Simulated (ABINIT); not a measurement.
# CdO (Monteponite) (Fm-3m) in ABINIT: further runs, part 2 of 2

ABINIT 10.8.3 (patched build).

## 4. Equation of state, PBE+D3(BJ)

File run.abi:

```
# Datasets: one volume each
ndtset 7
getwfk -1
scalecart1 3*0.9795861087
scalecart2 3*0.9864848297
scalecart3 3*0.9932883884
scalecart4 3*1.0000000000
scalecart5 3*1.0066227096
scalecart6 3*1.0131594038
scalecart7 3*1.0196128224

# Pseudopotentials
pp_dirpath "./"
pseudos "Cd.GGA_PBE-JTH.xml, O.GGA_PBE-JTH.xml"

# Structure
acell 3.3226947648 3.3226947648 3.3226947648 Angstrom
rprim
     0.0000000000     0.7071067812     0.7071067812
     0.7071067812     0.0000000000     0.7071067812
     0.7071067812     0.7071067812     0.0000000000
ntypat 2
znucl 48 8
natom 2
typat 1 2
xred
     0.0000000000     0.0000000000     0.0000000000
     0.5000000000     0.5000000000     0.5000000000

# Plane-wave basis
ecut 23.0
pawecutdg 45.0

# k points
kptopt 1
ngkpt 10 10 10
nshiftk 1
shiftk 0.0 0.0 0.0

# Exchange and correlation
ixc 11
vdw_xc 7

# Bands and occupations
nband 13
occopt 3
tsmear 0.00183747

# SCF cycle
nstep 100
tolvrs 1.0e-9

# Output
iomode 3
prtwf 1
prtden 0
prteig 0
prtebands 0
```

Potentials or basis: JTH PAW PBE v2.0.

Command:

```console
abinit run.abi > log 2>&1
```

run.abo:

```text
.Version 10.8.3 of ABINIT
 DATASET    1 : space group Fm -3 m (#225); Bravais cF (face-center cubic)
================================================================================
 Values of the parameters that define the memory need for DATASET  1.
     intxc =       0    ionmov =       0      iscf =      17    lmnmax =      18
     lnmax =       6     mgfft =      30  mpssoang =       3    mqgrid =    3001
     natom =       2  nloc_mem =       2    nspden =       1   nspinor =       1
    nsppol =       1      nsym =      48    n1xccc =       1    ntypat =       2
    occopt =       3   xclevel =       2
       mpw =         891          nfft =       27000          nkpt =          47
 PAW method is used; the additional fine FFT grid is defined by:
   mgfftf=        40    nfftf =     64000
================================================================================
================================================================================
[... 71 lines left out ...]
 DATASET    7 : space group Fm -3 m (#225); Bravais cF (face-center cubic)
================================================================================
 Values of the parameters that define the memory need for DATASET  7.
     intxc =       0    ionmov =       0      iscf =      17    lmnmax =      18
     lnmax =       6     mgfft =      30  mpssoang =       3    mqgrid =    3001
     natom =       2  nloc_mem =       2    nspden =       1   nspinor =       1
    nsppol =       1      nsym =      48    n1xccc =       1    ntypat =       2
    occopt =       3   xclevel =       2
       mpw =         990          nfft =       27000          nkpt =          47
 PAW method is used; the additional fine FFT grid is defined by:
   mgfftf=        40    nfftf =     64000
================================================================================
================================================================================

--------------------------------------------------------------------------------
------------- Echo of variables that govern the present computation ------------
--------------------------------------------------------------------------------
 -outvars: echo values of preprocessed input variables --------
            acell      6.2789831055E+00  6.2789831055E+00  6.2789831055E+00 Bohr
              amu      1.12411000E+02  1.59994000E+01
             ecut      2.30000000E+01 Hartree
           getwfk          -1
              ixc          11
           jdtset        1    2    3    4    5    6    7
         kptrlatt       10    0    0      0   10    0      0    0   10
[... 147 lines left out ...]
 Spheres core radius: rc_sph= 1.41465230
 Shapefunction is SIN type: shapef(r)=[sin(pi*r/rshp)/(pi*r/rshp)]**2
 Radius for shape functions =  1.20231231
 Compensation charge density is not taken into account in XC energy/potential

   5.47665074E+02                                ecore*ucvol(ha*bohr**3)
--------------------------------------------------------------------------------

[... 1290 lines left out ...]
-Cartesian components of stress tensor (GPa)         [Pressure= -5.1867E+00 GPa]
- sigma(1 1)=  5.18672906E+00  sigma(3 2)=  0.00000000E+00
- sigma(2 2)=  5.18672906E+00  sigma(3 1)=  0.00000000E+00
- sigma(3 3)=  5.18672906E+00  sigma(2 1)=  0.00000000E+00

== END DATASET(S) ==============================================================
================================================================================

 -outvars: echo values of variables after computation  --------
            acell      6.2789831055E+00  6.2789831055E+00  6.2789831055E+00 Bohr
           etotal1    -6.3716845922E+01
           etotal2    -6.3718156349E+01
           etotal3    -6.3719026333E+01
           etotal4    -6.3719504354E+01
           etotal5    -6.3719632473E+01
           etotal6    -6.3719449262E+01
           etotal7    -6.3718987104E+01
            fcart1    -0.0000000000E+00 -0.0000000000E+00 -0.0000000000E+00
                      -0.0000000000E+00 -0.0000000000E+00 -0.0000000000E+00
            fcart2    -0.0000000000E+00 -0.0000000000E+00 -0.0000000000E+00
                      -0.0000000000E+00 -0.0000000000E+00 -0.0000000000E+00
            fcart3    -0.0000000000E+00 -0.0000000000E+00 -0.0000000000E+00
                      -0.0000000000E+00 -0.0000000000E+00 -0.0000000000E+00
            fcart4    -0.0000000000E+00 -0.0000000000E+00 -0.0000000000E+00
                      -0.0000000000E+00 -0.0000000000E+00 -0.0000000000E+00
            fcart5    -0.0000000000E+00 -0.0000000000E+00 -0.0000000000E+00
                      -0.0000000000E+00 -0.0000000000E+00 -0.0000000000E+00
[... 38 lines left out ...]
                       0.0000000000E+00  0.0000000000E+00  0.0000000000E+00
           xangst1     0.0000000000E+00  0.0000000000E+00  0.0000000000E+00
                       2.3015375624E+00  2.3015375624E+00  2.3015375624E+00
           xangst2     0.0000000000E+00  0.0000000000E+00  0.0000000000E+00
                       2.3177461074E+00  2.3177461074E+00  2.3177461074E+00
           xangst3     0.0000000000E+00  0.0000000000E+00  0.0000000000E+00
                       2.3337310686E+00  2.3337310686E+00  2.3337310686E+00
           xangst4     0.0000000000E+00  0.0000000000E+00  0.0000000000E+00
                       2.3495000000E+00  2.3495000000E+00  2.3495000000E+00
           xangst5     0.0000000000E+00  0.0000000000E+00  0.0000000000E+00
                       2.3650600563E+00  2.3650600563E+00  2.3650600563E+00
           xangst6     0.0000000000E+00  0.0000000000E+00  0.0000000000E+00
                       2.3804180193E+00  2.3804180193E+00  2.3804180193E+00
           xangst7     0.0000000000E+00  0.0000000000E+00  0.0000000000E+00
                       2.3955803263E+00  2.3955803263E+00  2.3955803263E+00
             xred      0.0000000000E+00  0.0000000000E+00  0.0000000000E+00
                       5.0000000000E-01  5.0000000000E-01  5.0000000000E-01
 Calculation completed.
```

Results:

| Item | Value |
| --- | --- |
| Equilibrium volume | 13.20 Å³/atom |
| Bulk modulus | 135 GPa |
| Pressure derivative of the bulk modulus | 4.8 |

Energy against volume, from the lowest point:
| volume (Å³/atom) | energy (meV/atom) |
| --- | --- |
| 12.191 | 37.91 |
| 12.451 | 20.08 |
| 12.710 | 8.25 |
| 12.970 | 1.74 |
| 13.229 | 0.00 |
| 13.488 | 2.49 |
| 13.748 | 8.78 |

Caveat: pressures at fixed basis lie under the slope of the energies.

## 5. Summary

| level | cutoff (eV) | fine-grid cutoff | V0 of scaled cells (Å³/atom) | B0 (GPa) |
| --- | --- | --- | --- | --- |
| PBE | 490 | 979.61 eV | 13.55 | 124 |
| revPBE+D3(BJ) | 626 | 1224.51 eV | 13.20 | 132 |
| PBE+D3(BJ) | 626 | 1224.51 eV | 13.20 | 135 |

Alike in all rows: task equation of state; potentials or basis JTH PAW PBE v2.0; no spin polarisation; cell as given; k mesh 10 × 10 × 10; smearing fermi-dirac 0.05 eV.

Caveats: pressures at fixed basis lie under the slope of the energies; the PAW data sets were made with another functional, which shifts forces and pressure a little (some runs).

Total energies depend on the potentials used, so only differences within one code and one set of settings carry meaning.
